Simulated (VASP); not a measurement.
## CsICl2 under changes of volume

One of the cells (35.975 Å³/atom); the others are scaled copies at fixed shape and fractional positions:

```
CELL_PARAMETERS angstrom
3.18398 1.83827 4.09762
-3.18398 1.83827 4.09762
0.00000 -3.67654 4.09762
ATOMIC_POSITIONS crystal
Cs 0.00000 0.00000 0.00000
I 0.50000 0.50000 0.50000
Cl 0.70870 0.70870 0.70870
Cl 0.29130 0.29130 0.29130
```

* Program: VASP 6.6.1
* Functional: PBE
* Potentials or basis: VASP PAW PBE potentials, release 64 (Cs_sv, I, Cl)
* Cutoff: 520 eV
* k mesh: 6 × 6 × 6
* Occupations: fermi-dirac, width 0.05 eV
* Spin: no spin polarisation

```csv
volume (Å³/atom),energy over the lowest point (meV/atom),pressure (GPa),gap on the mesh (eV),largest force (eV/Å)
33.154,36.19,3.0,2.42,0.483
33.859,24.21,2.4,2.36,0.330
34.564,?,?,?,?
35.975,3.56,0.8,2.20,0.061
36.681,0.90,0.4,2.15,0.171
37.386,0.00,0.0,2.10,0.273
```

Question: What does the run at 34.564 Å³/atom give?

Answer: Energy over the lowest point 14.97 meV/atom; pressure 1.8 GPa; gap on the mesh 2.31 eV; largest force 0.189 eV/Å.

Worked out: A Birch-Murnaghan fit of order 3 (a polynomial in V^(-2/3)) to the other rows has its minimum at 37.43 Å³/atom, just outside them, with B0 = V·E''(V) = 18.7 GPa and B' = 4.9 at fixed shape and positions, which overstates the stiffness. It gives 14.97 meV/atom at 34.564 Å³/atom, against the run's 14.97, and -dE/dV = 1.8 GPa, against 1.8. A straight line through the other rows of the gap, of slope -2.65 eV per unit of ln V, gives 2.31 eV, against the run's 2.31.

Energies are extrapolated to zero smearing.

Caveats: spin-orbit coupling is left out, which moves the levels of the heavy elements.

A mesh can miss the band edges.

Time and hardware: 6 timed runs behind this (PBE equation of state; inputs of 4 atoms) needed 1.7 to 2.4 min of wall time each (median 1.9 min), on one MPI rank of Intel Xeon Platinum 8488C (Sapphire Rapids). Launch command: `mpirun -np 1 vasp_std > vasp.out`. The hosts were shared with other jobs, which can slow a run.
